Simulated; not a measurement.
Input, command and steps of a relaxation.

```yaml
crystal:
  lattice:
    - [3.7583001959, 0.0, 0.0]
    - [0.0, 3.7583001959, 0.0]
    - [0.0, 0.0, 5.8438334684]
  atoms:
    - { symbol: Fe, position: [0.0, 0.0, 0.0], spin: 0.97 }
    - { symbol: Fe, position: [0.5, 0.5, 0.0], spin: 0.97 }
    - { symbol: Fe, position: [0.0, 0.5, 0.3108811675], spin: 2.73 }
    - { symbol: Fe, position: [0.5, 0.0, 0.6891188325], spin: 2.73 }
    - { symbol: As, position: [0.0, 0.5, 0.7367376083] }
    - { symbol: As, position: [0.5, 0.0, 0.2632623917] }
basis:
  ecutwfc: 420
kpoints:
  mp_grid: { grid: [10, 10, 6] }
hamiltonian:
  xc: pbe
scf:
  occupations: { method: gaussian, width: 0.1 }
output:
  forces: true
  stress: true
  eigenvalues: true
  populations: true
magnetization:
  spin_polarized: true
relax:
  adjacent_minimum: "off"
  f_tol: 0.01
  max_steps: 30
  cell: { stress_tol: 0.1, fix: [volume] }
```

```bash
dft run input.yaml --threads 2 --pin off --max-ram 5120MiB --backend cpu --events-out ev --progress --plain --runs-dir out
```

These are results of DFT PBE, scalar-relativistic, plane waves, PAW, not measurements.

The volume is held at 1.06 times that of the relaxed cell.

Of 5 frames 4 are shown, positions in Å and forces in eV/Å; the SCF threshold varies from step to step. Steps run on the plane waves of an earlier cell, with a Pulay correction in the pressure. The basis is chosen afresh for the last frame, the zero of the energies, and at times for earlier ones too; energy and pressure step there, also at an unchanged geometry.

```xyz
6
Lattice="3.7583 0.0000 0.0000 0.0000 3.7583 0.0000 0.0000 0.0000 5.8438" Properties=species:S:1:pos:R:3:forces:R:3 pbc="T T T" step=1 free_energy_over_end_meV_per_atom=1.05 pressure_GPa=-7.70
Fe    0.0000    0.0000    0.0000    0.0000    0.0000    0.0000
Fe    1.8792    1.8792    0.0000    0.0000    0.0000    0.0000
Fe    0.0000    1.8792    1.8167    0.0000    0.0000   -0.1467
Fe    1.8792    0.0000    4.0271    0.0000    0.0000    0.1467
As    0.0000    1.8792    4.3054    0.0000    0.0000    0.1675
As    1.8792    0.0000    1.5385    0.0000    0.0000   -0.1675
6
Lattice="3.7636 0.0000 0.0000 0.0000 3.7636 0.0000 0.0000 0.0000 5.8274" Properties=species:S:1:pos:R:3:forces:R:3 pbc="T T T" step=2 free_energy_over_end_meV_per_atom=0.31 pressure_GPa=-7.32
Fe    0.0000    0.0000    0.0000    0.0000    0.0000    0.0000
Fe    1.8818    1.8818    0.0000    0.0000    0.0000    0.0000
Fe    0.0000    1.8818    1.8021    0.0000    0.0000   -0.0804
Fe    1.8818    0.0000    4.0253    0.0000    0.0000    0.0804
As    0.0000    1.8818    4.2992    0.0000    0.0000    0.0743
As    1.8818    0.0000    1.5282    0.0000    0.0000   -0.0743
6
Lattice="3.7712 0.0000 0.0000 0.0000 3.7712 0.0000 0.0000 0.0000 5.8040" Properties=species:S:1:pos:R:3:forces:R:3 pbc="T T T" step=3 free_energy_over_end_meV_per_atom=0.01 pressure_GPa=-6.87
Fe    0.0000    0.0000    0.0000    0.0000    0.0000    0.0000
Fe    1.8856    1.8856    0.0000    0.0000    0.0000    0.0000
Fe    0.0000    1.8856    1.7813    0.0000    0.0000   -0.0051
Fe    1.8856    0.0000    4.0227    0.0000    0.0000    0.0051
As    0.0000    1.8856    4.2857    0.0000    0.0000   -0.0147
As    1.8856    0.0000    1.5183    0.0000    0.0000    0.0147
6
Lattice="3.7712 0.0000 0.0000 0.0000 3.7712 0.0000 0.0000 0.0000 5.8040" Properties=species:S:1:pos:R:3:forces:R:3 pbc="T T T" step=5 free_energy_over_end_meV_per_atom=0.00 pressure_GPa=-6.87
Fe    0.0000    0.0000    0.0000    0.0000    0.0000    0.0000
Fe    1.8856    1.8856    0.0000    0.0000    0.0000    0.0000
Fe    0.0000    1.8856    1.7797    0.0000    0.0000   -0.0026
Fe    1.8856    0.0000    4.0243    0.0000    0.0000    0.0026
As    0.0000    1.8856    4.2843    0.0000    0.0000   -0.0072
As    1.8856    0.0000    1.5197    0.0000    0.0000    0.0072
```

The run took 3.9 min on 2 threads of Arm Neoverse V1, on a shared host, peak memory 0.87 GiB.

Only parallel moments were tried here.